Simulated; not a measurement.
# BeTe (F-43m), a vibration from a frozen displacement

Level of theory: DFT LDA, scalar-relativistic, plane waves, PAW. Settings: plane waves to 420 eV, k-mesh 8×8×8 (Γ-centred), Gaussian smearing 0.05 eV. Spin–orbit coupling is left out, which matters for the heavy elements here. No spin polarisation. Energies are free energies at this smearing, counted from the undisturbed cell; pressure is positive in compression.

Reference structure (as given, not relaxed at this level; it stands at 0.5 GPa):

```xyz
2
Lattice="0.0000 2.7700 2.7700 2.7700 0.0000 2.7700 2.7700 2.7700 0.0000" Properties=species:S:1:pos:R:3 pbc="T T T"
Be    0.0000    0.0000    0.0000
Te    4.1550    4.1550    4.1550
```

Every Te atom is moved by x along the Cartesian unit vector (0.577, 0.577, 0.577); the cell and all other atoms stay fixed. The cell's volume is 42.51 Å³; the moved atoms weigh 127.600 u together and the others 9.012 u.

| x (Å) | ΔE (meV/cell) | total force on the moved atoms along the move (eV/Å) | pressure (GPa) |
| --- | --- | --- | --- |
| -0.3000 | 223.35 | 1.1698 | 2.2150 |
| -0.2250 | 139.48 | 1.0503 | 1.5772 |
| -0.1500 | 68.46 | 0.8245 | 1.0347 |
| -0.0750 | 18.80 | 0.4784 | 0.6545 |
| 0.0000 | 0.00 | 0.0000 | 0.5103 |
| 0.0750 | 22.43 | -0.6234 | 0.6824 |
| 0.1500 | 97.55 | -1.4087 | 1.2587 |
| 0.2250 | 238.35 | -2.3793 | 2.3364 |
| 0.2625 | 337.99 | -2.9445 | 3.0968 |
| 0.3000 | 459.94 | -3.5701 | 4.0243 |

**Question.** What frequency belongs to this motion?

**Answer.** The force constant is k = −dF/dx = 7.345 eV/Å², from the parabola through x = -0.0750, 0 and 0.0750. In every cell the moved atoms swing against the rest, so the mass is μ = m₁m₂/(m₁ + m₂) = 8.418 u, and ν̃ = 521.5 cm⁻¹ × √(|k|/μ) = 487 cm⁻¹. To first order in x, and within 1 %, the force on every atom lies along the move and, within each of the two groups, in proportion to the atom's mass, so this is itself a mode at the zone centre of this cell, taken without macroscopic field (the transverse frequency in a polar insulator).

**Question.** How far does the harmonic law reach?

**Answer.** At x = -0.300 Å, kx²/2 = 330.53 meV against the computed 223.35 meV (-32.4 %): the well softens in this direction at large amplitude.

Cost: 10 of the runs behind this (LDA single point; inputs of 2 atoms) needed 0.74 to 1.9 s of wall time each (median 1.4 s), on one thread (processor not recorded). Launch command: `dft run input.yaml --threads 1 --pin off --max-ram 1228MiB --backend cpu --events-out ev --progress --plain --runs-dir out`. The program was a development build.
